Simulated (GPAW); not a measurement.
The system is In2Au.

```
CELL_PARAMETERS angstrom
0.00000 3.25100 3.25100
3.25100 0.00000 3.25100
3.25100 3.25100 0.00000
ATOMIC_POSITIONS crystal
Au 0.00000 0.00000 0.00000
In 0.75000 0.75000 0.75000
In 0.25000 0.25000 0.25000
```

| Property | Result |
| --- | --- |
| Program | GPAW 26.7.0 |
| Task | relaxation of cell and atoms |
| Functional | PBEsol |
| Dispersion | D3(BJ)+ATM |
| Potentials or basis | PAW data sets generated in the run's folder for this functional |
| Cutoff | 600 eV |
| Basis | pw |
| k mesh | 7 × 7 × 7 |
| Occupations | fermi-dirac, width 0.05 eV |
| Spin | no spin polarisation |

At the start: pressure -1.5 GPa; volume 22.91 Å³/atom.

Task: How do energy, volume and symmetry change on relaxing?

Result: Over 3 steps the energy falls by 2.4 meV/atom and the volume is 22.41 Å³/atom (-2.2 %); space group Fm-3m (No. 225, to 0.05 Å).

Step by step:
```
step  energy change (eV)  largest force (eV/Å)  pressure (GPa)  volume (Å³)
   1              0.0000                0.0000           -1.51        68.72
   2             -0.0019                0.0000           -1.30        68.51
   3             -0.0073                0.0000            0.11        67.22
```

Final structure:
```yaml
crystal:
  lattice:
    - [0.00000, 3.22721, 3.22721]
    - [3.22721, 0.00000, 3.22721]
    - [3.22721, 3.22721, 0.00000]
  atoms:
    - { symbol: Au, position: [0.00000, 0.00000, 0.00000] }
    - { symbol: In, position: [0.75000, 0.75000, 0.75000] }
    - { symbol: In, position: [0.25000, 0.25000, 0.25000] }
```

Caveat: with these Cu and Au data sets, volumes or pressures lay over 1.5 % or 2 GPa off other programs in two to four cells of ten; the real-space grid changes only in steps as the cell moves; pairwise dispersion overbinds metals, which lowers pressure and volume.

Timing: the GPAW run behind this (3 atoms in its input) took 1.7 min on one thread of Arm Neoverse V1. The host was shared with other jobs.
